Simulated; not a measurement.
Al₂O₃: checking a database structure before trusting its electric field gradients

The cell is a COD entry, taken as it stands.

```
Al O
1.0
     2.78950    0.00000    0.00000
     0.00000    3.40090    0.00000
     0.00000    0.00000    7.07620
Al O
4 6
Direct
  0.51450 0.79090 0.93480
  0.96930 0.71980 0.28620
  0.02180 0.55150 0.53800
  0.52270 0.40660 0.12740
  0.53440 0.79930 0.40990
  0.39110 0.72440 0.07000
  0.51750 0.22090 0.60130
  0.01210 0.75820 0.75070
  0.44020 0.21330 0.92150
  0.00780 0.17180 0.24850
```

Sites (sets of like atoms) are named by element and the number of their first atom in this list.

All values are calculated (DFT, PBE, plane waves and PAW, scalar-relativistic, 420 eV cutoff, Γ-centred 11×9×5 k-points, Fermi–Dirac smearing 0.02 eV), not measured.

Question: Do the atoms and the cell lie near the calculated equilibrium?

Answer: No. The largest force is 146 eV/Å, on atom 1 (Al: 1 O at 1.04 Å; also 1 O at 1.45 Å), and the pressure is 311.1 GPa, with principal stresses up to 552 GPa in size. Such values can come from a cell under pressure, imprecise or misplaced coordinates, missing atoms or a wrong setting of the space group; the run alone doesn't tell which, and gradients calculated on this entry can't be taken for those of the compound at ambient conditions.

Cost: the run behind this (10 atoms in its input) took 21 s of wall time on 4 threads of Arm Neoverse V2, with a peak memory of 0.7 GiB. Launch command: `dft run input.yaml --threads 4 --pin off --max-ram 8192MiB --backend cpu --events-out ev --progress --plain --runs-dir out`. The host was shared with other jobs. The program was a development build.
